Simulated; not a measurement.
Relaxing SnAu

All numbers below come from DFT r2SCAN, scalar-relativistic, plane waves, PAW. (500 eV cutoff, 12×12×8 k-mesh, Gaussian smearing of 0.10 eV, no spin polarisation)

What was changed in SbPt: Pt → Au, Sb → Sn on all its sites, cell and atoms relaxed.

Spin–orbit coupling is left out, which can shift energies with elements as heavy as these.

Command:

```bash
dft run input.yaml --threads 1 --pin off --max-ram 2560MiB --backend cpu --events-out ev --progress --plain --runs-dir out
```

Input:

```yaml
crystal:
  lattice:
    - [4.3238578114, 0.0, 0.0]
    - [-2.1619289057, 3.744570707, 0.0]
    - [0.0, 0.0, 5.6725971736]
  atoms:
    - { symbol: Sn, position: [0.3333333333, 0.6666666667, 0.25] }
    - { symbol: Sn, position: [0.6666666667, 0.3333333333, 0.75] }
    - { symbol: Au, position: [0.0, 0.0, 0.0] }
    - { symbol: Au, position: [0.0, 0.0, 0.5] }
basis:
  ecutwfc: 500
kpoints:
  mp_grid: { grid: [12, 12, 8] }
hamiltonian:
  xc: r2scan
scf:
  occupations: { method: gaussian, width: 0.1 }
output:
  forces: true
  stress: true
  eigenvalues: true
relax:
  adjacent_minimum: "off"
  f_tol: 0.01
  max_steps: 60
  cell: { stress_tol: 0.1 }
```

F is the free energy. Steps run on the plane waves of an earlier cell, but the last one, and at times one on the way, on a freshly chosen basis, so a repeated geometry can differ a little in energy.

Steps:

```csv
step,F − F(1) (eV),largest force component (eV/Å),V (Å³/atom),P (GPa)
1,0.0000,0.000,22.961,0.19
2,-0.0046,0.000,23.076,-0.17
3,-0.0048,0.000,23.007,0.07
4,-0.0049,0.000,23.007,0.07
```

Relaxed structure:

```cif
data_structure
_symmetry_space_group_name_H-M 'P 1'
_symmetry_Int_Tables_number 1
_cell_length_a 4.3540
_cell_length_b 4.3540
_cell_length_c 5.6054
_cell_angle_alpha 90.000
_cell_angle_beta 90.000
_cell_angle_gamma 120.000
_cell_volume 92.03
loop_
_atom_site_label
_atom_site_type_symbol
_atom_site_fract_x
_atom_site_fract_y
_atom_site_fract_z
_atom_site_occupancy
Sn1 Sn 0.33333 0.66667 0.25000 1
Sn2 Sn 0.66667 0.33333 0.75000 1
Au1 Au 0.00000 0.00000 0.00000 1
Au2 Au 0.00000 0.00000 0.50000 1
```

Symmetry: P6_3/mmc, No. 194, hexagonal system. The conventional cell has a = 4.354 Å, b = 4.354 Å, c = 5.605 Å, α = 90.00°, β = 90.00°, γ = 120.00°. Sn (site symmetry -6m2) has 6 Au at 2.88 Å as nearest neighbours. Around Au (site symmetry -3m) lie 2 Au at 2.80 Å and 6 Sn at 2.88 Å.

The run converged. It took 72 s on 1 thread of Intel(R) Xeon(R) 6975P-C (Granite Rapids) (shared host), peak memory 0.81 GiB.